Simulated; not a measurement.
**MgPd: relaxation of cell and atoms**

These are results of DFT, PBE, all-electron LAPW, scalar-relativistic, not measurements.

Command: `dft run input.yaml --threads 1 --pin off --max-ram 2048MiB --backend cpu --events-out ev --progress --plain --runs-dir out` The run took 12 s on 1 thread of Intel(R) Xeon(R) 6975P-C (Granite Rapids), on a shared host.

```yaml
crystal:
  lattice:
    - [3.2015837161, 0.0, 0.0]
    - [0.0, 3.2015837161, 0.0]
    - [0.0, 0.0, 3.2015837161]
  atoms:
    - { symbol: Mg, position: [0.0, 0.0, 0.0] }
    - { symbol: Pd, position: [0.5, 0.5, 0.5] }
kpoints:
  mp_grid: { grid: [10, 10, 10] }
scf:
  occupations: { method: fermi_dirac, width: 0.05 }
hamiltonian:
  xc: pbe
  pseudopotentials: { kind: all_electron, lapw: { basis_error: 0.001 } }
output:
  forces: true
  stress: true
relax:
  f_tol: 0.005
  max_steps: 80
  cell: {}
```

Spin polarisation is left out, and whether a magnetic state lies lower isn't shown here.

The geometry is COD entry 1538006, unchecked; take it as a test cell. The listed cell was then made from it by scaling, straining or moving an atom.

Each frame lists the cell vectors (Å), then Cartesian positions (Å); symmetry keeps all forces zero. Free energies count from the first step, -142759.5136 eV.

The walk took 4 evaluations in all; steps that aren't listed are left out.

Step 1: E = 0.0 meV, P = -1.26 GPa

```
cell 3.2016 0.0000 0.0000 0.0000 3.2016 0.0000 0.0000 0.0000 3.2016
Mg    0.0000    0.0000    0.0000
Pd    1.6008    1.6008    1.6008
```

Step 2: E = -1.6 meV, P = 0.43 GPa

```
cell 3.1820 0.0000 0.0000 0.0000 3.1820 0.0000 0.0000 0.0000 3.1820
Mg    0.0000    0.0000    0.0000
Pd    1.5910    1.5910    1.5910
```

Question: How does the relaxation end?

Answer: It converges, with a = 3.187 Å, b = 3.187 Å, c = 3.187 Å, α = 90.00°, β = 90.00°, γ = 90.00° (conventional cell, space group Pm-3m). The last solve (on a basis chosen afresh for the final cell, so its energy is not quite comparable) gives E = -1.8 meV, P = -0.01 GPa:
```
cell 3.1869 0.0000 0.0000 0.0000 3.1869 0.0000 0.0000 0.0000 3.1869
Mg    0.0000    0.0000    0.0000
Pd    1.5935    1.5935    1.5935
```
